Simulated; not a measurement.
NbCo2:

```
Nb Co
1.0
     0.00000    3.38700    3.38700
     3.38700    0.00000    3.38700
     3.38700    3.38700    0.00000
Nb Co
2 4
Direct
  0.75000 0.75000 0.75000
  0.50000 0.50000 0.50000
  0.12500 0.62500 0.12500
  0.12500 0.12500 0.62500
  0.62500 0.12500 0.12500
  0.12500 0.12500 0.12500
```

Base run:

- Program: an electronic-structure code
- Functional: PBEsol
- Potentials or basis: built-in PAW
- Cutoff: 420 eV (not typed: the program's choice for these potentials)
- k mesh: 6 × 6 × 6
- Occupations: fermi-dirac, width 0.05 eV
- Spin: collinear spin, ferromagnetic start
- Starting moments: [0.0, 0.0, 1.0, 1.0, 1.0, 1.0] μB
- Fixed moment: 4 μB

Its results: pressure -9.9 GPa; site moments Nb +0.12; Co +0.93 μB.

Task: The run is repeated on the same cell with these changes: fixed moment from 4 μB to 8 μB; moments at the start from [0.0, 0.0, 1.0, 1.0, 1.0, 1.0] to [0.0, 0.0, 2.0, 2.0, 2.0, 2.0]. What comes out?

Result: Pressure -2.3 GPa; site moments Nb +0.54; Co +1.64 μB.

Caveats: the total moment is fixed, so each spin has its own Fermi level; the PAW data sets come from PBE, with cores solved anew for the run's functional, which leaves a small shift of forces and pressure; the thresholds are loose for stress.

Time and hardware: of two timed runs behind this (PBEsol single point; inputs of 6 atoms), the shorter took 2.4 s of wall time and the longer 2.5 s, on 2 threads of AMD EPYC 9R45 (Zen 5). Launch command: `dft run input.yaml --threads 2 --pin off --max-ram 5632MiB --backend cpu --events-out ev --progress --plain --runs-dir out`. The hosts were shared, and the program was a development build.
